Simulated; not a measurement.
Method: DFT PBE, scalar-relativistic, plane waves, PAW. Cutoff 420 eV, Γ-centred meshes of about 0.25 Å⁻¹ or finer for metals and 0.3 Å⁻¹ for insulators (2π included), Gaussian smearing. No spin polarisation.

A is a structure of IrW on record, a cell as deposited in COD. B is the lowest cell that a search over 31 trial structures found, relaxed at this level.

A.

```cif
data_structure
_symmetry_space_group_name_H-M 'Pmma'
_symmetry_Int_Tables_number 51
_cell_length_a 4.4520
_cell_length_b 2.7600
_cell_length_c 4.8110
_cell_angle_alpha 90.000
_cell_angle_beta 90.000
_cell_angle_gamma 90.000
_cell_volume 59.12
loop_
_atom_site_label
_atom_site_type_symbol
_atom_site_symmetry_multiplicity
_atom_site_Wyckoff_symbol
_atom_site_fract_x
_atom_site_fract_y
_atom_site_fract_z
_atom_site_occupancy
Ir1 Ir 2 f 0.25000 0.50000 0.66700 1
W1 W 2 e 0.25000 0.00000 0.16700 1
```

B.

```cif
data_structure
_symmetry_space_group_name_H-M 'Pmma'
_symmetry_Int_Tables_number 51
_cell_length_a 4.4866
_cell_length_b 2.7829
_cell_length_c 4.8522
_cell_angle_alpha 90.000
_cell_angle_beta 90.000
_cell_angle_gamma 90.000
_cell_volume 60.58
loop_
_atom_site_label
_atom_site_type_symbol
_atom_site_symmetry_multiplicity
_atom_site_Wyckoff_symbol
_atom_site_fract_x
_atom_site_fract_y
_atom_site_fract_z
_atom_site_occupancy
Ir1 Ir 2 f 0.25000 0.50000 0.32287 1
W1 W 2 e 0.75000 0.00000 0.17258 1
```

Task: Did the search find A's structure, and how do the energies compare once A is relaxed?

Result: A relaxes into the same structure; its volume changes by 2.5 % to 15.15 Å³/atom. The two are level, and the search found it.

Spin–orbit coupling, which can matter for Ir and W, is left out. Some structure types and database cells were kept out of the candidates from the start, so a known form may be missing.

Cost: of two of the runs behind this (PBE cell relaxation; inputs of 4 atoms), the shorter took 51 s of wall time and the longer 73 s, on one thread of Intel Xeon 6975P-C (Granite Rapids). Launch command: `dft run input.yaml --threads 1 --pin off --max-ram 2560MiB --backend cpu --events-out ev --progress --plain --runs-dir out`. The hosts were shared with other jobs. The program was a development build.
